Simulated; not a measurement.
Stress against strain in Sn

```xyz
2
Lattice="-2.9158 2.9158 1.5906 2.9158 -2.9158 1.5906 2.9158 2.9158 -1.5906" Properties=species:S:1:pos:R:3 pbc="T T T"
Sn    0.0000    0.0000    0.0000
Sn    0.0000    2.9158    0.7953
```

Atoms are numbered in the order listed.

The cell is COD entry 1534488, as deposited and not checked against the literature; nothing was relaxed.

Spin–orbit coupling is left out, though it moves levels of the heavy atoms by tenths of an eV or more.

Computed with DFT, LDA, all-electron LAPW, scalar-relativistic.

The runs use a Γ-centred 15×15×15 k mesh, Fermi–Dirac smearing of 0.05 eV, basis error target 0.5 meV/atom, no spin polarisation.

The strain is applied along the Cartesian axes of the cell as listed (γ is the engineering shear, twice εxy = εyz = εzx). Fractional coordinates are held (clamped ions).

σ is the change of stress from the unstrained cell, whose pressure is -1.78 GPa (positive in compression); in σ tension is positive, so slopes are stress–strain coefficients at that pressure. In a metal the k mesh adds noise.

Only quantities that a quadratic follows smoothly over the whole series are listed; rougher ones are left out.

| γ | σxy (GPa) | σyz (GPa) |
| --- | --- | --- |
| -0.0300 | -0.80 | -0.85 |
| -0.0200 | -0.55 | -0.57 |
| -0.0100 | -0.27 | -0.29 |
| 0.0000 | 0.00 | 0.00 |
| 0.0200 | 0.51 | 0.54 |
| 0.0300 | 0.74 | 0.77 |

Question: Fit the series and read off the stiffness at zero strain.

Answer: Least-squares fits y = p0 + p1 x + p2 x² to the rows give σxy (GPa): p1 = 25.9, p2 = -29; σyz (GPa): p1 = 27.3, p2 = -39.

Question: One run, at γ = 0.0100, is withheld. Predict its row.

Answer: The fits give 0.25, 0.27; the run gave 0.26, 0.28.

Timing: 7 timed runs behind this (inputs of 2 atoms) needed 98 s to 4.7 min of wall time each (median 4.4 min), on one thread of Arm Neoverse V1 or Arm Neoverse V2. Launch command: `dft run input.yaml --threads 1 --pin off --max-ram 3072MiB --backend cpu --events-out ev --progress --plain --runs-dir out`. The hosts were shared, so the times are rough. The program was a development build.
